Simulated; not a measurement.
Crystal: CaMn2P2.

```
CELL_PARAMETERS angstrom
3.79455 0.00000 0.00000
-1.89728 3.28618 0.00000
0.00000 0.00000 6.78174
ATOMIC_POSITIONS crystal
Mn 0.66667 0.33333 0.38335
Mn 0.33333 0.66667 0.61665
Ca 0.00000 0.00000 0.00000
P 0.33333 0.66667 0.28199
P 0.66667 0.33333 0.71801
```

The cell is a database's computed one.

| Item | Value |
| --- | --- |
| Program | unnamed code |
| Task | single point |
| Functional | PBE |
| Potentials or basis | all-electron LAPW, scalar-relativistic |
| Cutoff | 304 eV (chosen from the basis error) |
| Basis error allowed | 0.001 eV/atom |
| k mesh | 8 × 8 × 4 |
| Occupations | fermi-dirac, width 0.05 eV |
| Spin | collinear spin, ferromagnetic start |
| Starting moments | [4.0, 4.0, 0.0, 0.0, 0.0] μB |

On this cell: pressure -0.4 GPa; largest force 0.058 eV/Å; net moment 3.90 μB per cell; site moments Mn +2.00; Ca -0.00; P -0.08 μB; band gap on the k mesh none (metal or under the smearing width).

The same run follows on a disturbed copy (atoms moved at random, drawn with an rms of 0.05 Å):

```xyz
5
Lattice="3.7946 0.0000 0.0000 -1.8973 3.2862 0.0000 0.0000 0.0000 6.7817" Properties=species:S:1:pos:R:3 pbc="T T T"
Mn    1.9460    1.0719    2.6234
Mn    0.0211    2.2412    4.1664
Ca   -0.0786   -0.0541    0.0115
P     0.0446    2.1586    1.8877
P     1.8700    1.0467    4.8620
```

Problem. What changes?

Solution. The energy (extrapolated to zero smearing) moves by +19.6 meV/atom; pressure 0.1 GPa; largest force 1.242 eV/Å; net moment 3.90 μB per cell; site moments Mn +2.03, +1.93; Ca -0.00; P -0.07, -0.08 μB; band gap on the k mesh none (metal or under the smearing width).

Forces in eV/Å, atoms in the order of the input:
```
Mn  -0.164  0.056 -0.407
Mn  -0.316 -1.202  0.006
Ca   0.417  0.123 -0.141
P   -0.192  0.061  0.302
P    0.254  0.962  0.241
```

Stress tensor (GPa, compression positive):
```
-1.57 -0.20 -0.04
-0.20  1.26  0.40
-0.04  0.40  0.64
```

Caveats: only a ferromagnetic start was run, and an antiferromagnetic order may lie lower in energy.

Of two timed runs behind this (PBE single point; inputs of 5 atoms), the shorter needed 19 s of wall time and the longer 2 min, on 4 threads of Intel Xeon 6975P-C (Granite Rapids). Launch command: `dft run input.yaml --threads 4 --pin off --max-ram 14336MiB --backend cpu --events-out ev --progress --plain --runs-dir out`. The hosts were shared with other jobs. The program was a development build.
